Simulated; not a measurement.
Input, command and steps of a relaxation.

```yaml
crystal:
  lattice:
    - [3.2772918212, 0.0, 0.0]
    - [0.0, 3.2772918212, 0.0]
    - [0.0, 0.0, 3.2772918212]
  atoms:
    - { symbol: Sc, position: [0.5, 0.5, 0.5] }
    - { symbol: Al, position: [0.0, 0.0, 0.0] }
basis:
  ecutwfc: 420
kpoints:
  mp_grid: { grid: [12, 12, 12] }
hamiltonian:
  xc: pbe
scf:
  occupations: { method: gaussian, width: 0.1 }
output:
  forces: true
  stress: true
  eigenvalues: true
relax:
  adjacent_minimum: "off"
  f_tol: 0.008
  max_steps: 50
  cell: { stress_tol: 0.08, p_target: 8.0 }
```

```bash
dft run input.yaml --threads 1 --pin off --max-ram 1331MiB --backend cpu --events-out ev --progress --plain --runs-dir out
```

These are results of DFT PBE, scalar-relativistic, plane waves, PAW, not measurements.

Of 4 frames 3 are shown, positions in Å and forces in eV/Å; the SCF threshold varies from step to step. Steps run on the plane waves of an earlier cell, with a Pulay correction in the pressure. The basis is chosen afresh for the last frame, the zero of the energies, and at times for earlier ones too; energy and pressure step there, also at an unchanged geometry. The relaxation lowers the enthalpy F + PV at the target pressure, so the free energy itself can rise. The mark taken_back stands on steps that the optimiser undid.

```xyz
2
Lattice="3.2773 0.0000 0.0000 0.0000 3.2773 0.0000 0.0000 0.0000 3.2773" Properties=species:S:1:pos:R:3:forces:R:3 pbc="T T T" step=1 free_energy_over_end_meV_per_atom=3.50 pressure_GPa=8.42
Sc    1.6386    1.6386    1.6386    0.0000    0.0000    0.0000
Al    0.0000    0.0000    0.0000    0.0000    0.0000    0.0000
2
Lattice="3.2862 0.0000 0.0000 0.0000 3.2862 0.0000 0.0000 0.0000 3.2862" Properties=species:S:1:pos:R:3:forces:R:3 pbc="T T T" step=2 free_energy_over_end_meV_per_atom=-3.64 pressure_GPa=7.54 taken_back
Sc    1.6431    1.6431    1.6431    0.0000    0.0000    0.0000
Al    0.0000    0.0000    0.0000    0.0000    0.0000    0.0000
2
Lattice="3.2815 0.0000 0.0000 0.0000 3.2815 0.0000 0.0000 0.0000 3.2815" Properties=species:S:1:pos:R:3:forces:R:3 pbc="T T T" step=4 free_energy_over_end_meV_per_atom=0.00 pressure_GPa=8.00
Sc    1.6408    1.6408    1.6408    0.0000    0.0000    0.0000
Al    0.0000    0.0000    0.0000    0.0000    0.0000    0.0000
```

The run behind this (2 atoms in its input) needed 9.8 s (wall time) on one thread (processor not recorded). The program was a development build.
